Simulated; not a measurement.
The system is P.

```
P
1.0
     1.64774   -5.46504    0.00000
     1.64774    5.46504    0.00000
     0.00000    0.00000    4.54364
P
4
Direct
  0.90414 0.09586 0.58882
  0.09586 0.90414 0.41118
  0.59586 0.40414 0.08882
  0.40414 0.59586 0.91118
```

```yaml
Program: an electronic-structure code
Task: relaxation of cell and atoms
Functional: PBEsol
Dispersion: D4
Potentials_or_basis: built-in PAW
Cutoff: "420 eV (not typed: the program's choice for these potentials)"
k_mesh: 8 × 8 × 6
Occupations: fermi-dirac, width 0.05 eV
Spin: no spin polarisation
```

At the start: volume 20.46 Å³/atom.

**Question.** Where does the relaxation end?

**Answer.** It ends after 9 steps and the volume is 16.20 Å³/atom (-20.8 %); space group Cmce (No. 64, to 0.05 Å).

The path:
```
step  energy change (eV)  largest force (eV/Å)  volume (Å³)
   1              0.0000                0.2967        81.83
   2             -0.1418                0.1232        73.09
   3             -0.2081                0.1821        67.45
   4             -0.2384                0.0826        66.58
   5             -0.2465                0.1759        64.06
   6             -0.2466                0.2046        64.79
   7             -0.2520                0.0095        64.78
   8             -0.2520                0.0023        64.79
   9             -0.2507                0.0020        64.79
```

Final structure:
```xyz
4
Lattice="1.6712 -5.0096 0.0000 1.6712 5.0096 0.0000 0.0000 0.0000 3.8693" Properties=species:S:1:pos:R:3 pbc="T T T"
P     1.6712   -3.9080    2.1591
P     1.6712    3.9080    1.7102
P     1.6712   -1.1016    0.2245
P     1.6712    1.1016    3.6448
```

Caveat: the volume moved by over 15 %; the plane-wave basis is chosen anew once the cell has moved, so the energies of steps on either side of that aren't comparable; the PAW data sets come from PBE, with cores solved anew for the run's functional, which leaves a small shift of forces and pressure.

Time and hardware: the PBEsol+D4 cell relaxation behind this (4 atoms in its input) needed 41 s (wall time) on 2 threads of Intel Xeon at 2.5 GHz (Skylake/Cascade Lake), with a peak memory of 0.45 GiB. The command was `dft run input.yaml --threads 2 --pin off --max-ram 5632MiB --backend cpu --events-out ev --progress --plain --runs-dir out`. The host was shared, so the time is rough. The program was a development build.
